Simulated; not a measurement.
Runs of the program on MgTe. Symmetry: Fm-3m, No. 225, cubic system. The conventional cell has a = 5.945 Å, b = 5.945 Å, c = 5.945 Å, α = 90.00°, β = 90.00°, γ = 90.00°. Around Te (site symmetry m-3m) lie 6 Mg at 2.97 Å. Mg (site symmetry m-3m) is surrounded by 6 Te at 2.97 Å. The cell comes from a database or a generator and needn't be the stable form of this composition.

```tsv
task	level	potentials or basis	k mesh	cutoff (eV)	basis error allowed	mesh quality	gap on the mesh (eV)	pressure (GPa)	V0 of scaled cells (Å³/atom)	B0 (GPa)
equation of state	PBEsol	all-electron LAPW, scalar-relativistic	8 × 8 × 8	-	0.001 eV/atom	not flagged	-	-	25.74	50
single point	HSE06	all-electron PAW datasets made for the crystal	6 × 6 × 6	270	-	not flagged	1.07	-0.3	-	-
single point	HSE06	all-electron PAW datasets made for the crystal	4 × 4 × 4	270	-	coarse	1.07	0.1	-	-
single point	PBE0	all-electron PAW datasets made for the crystal	4 × 4 × 4	270	-	coarse	(a)	0.1	-	-
equation of state	LDA	all-electron LAPW, scalar-relativistic	8 × 8 × 8	-	0.001 eV/atom	not flagged	-	-	(b)	53
single point	PBE0	all-electron PAW datasets made for the crystal	6 × 6 × 6	270	-	not flagged	1.72	-0.3	-	-
```

Alike in all rows: no spin polarisation; cell as given; smearing fermi-dirac 0.05 eV.

Q: Fill in the values left out.

A: (a) 1.74; (b) 24.99.

Caveats: some runs use coarse meshes; spin-orbit coupling is left out, which moves the levels of the heavy elements (some runs).

A k mesh can miss the band edges, and the runs leave out spin-orbit coupling on Te.

Runs at the PBE level aren't shown here.

Wall times with 2 atoms in the input: PBEsol equation of state, 20 s; LDA equation of state, 21 s; PBE0 single point (2 runs), 21 s to 3 min each; HSE06 single point (2 runs), 19 s to 3 min each. They ran on one thread of Arm Neoverse V1 or Intel Xeon 6975P-C (Granite Rapids). Each time covers all that its run computed. The hosts were shared with other jobs. The program was a development build.
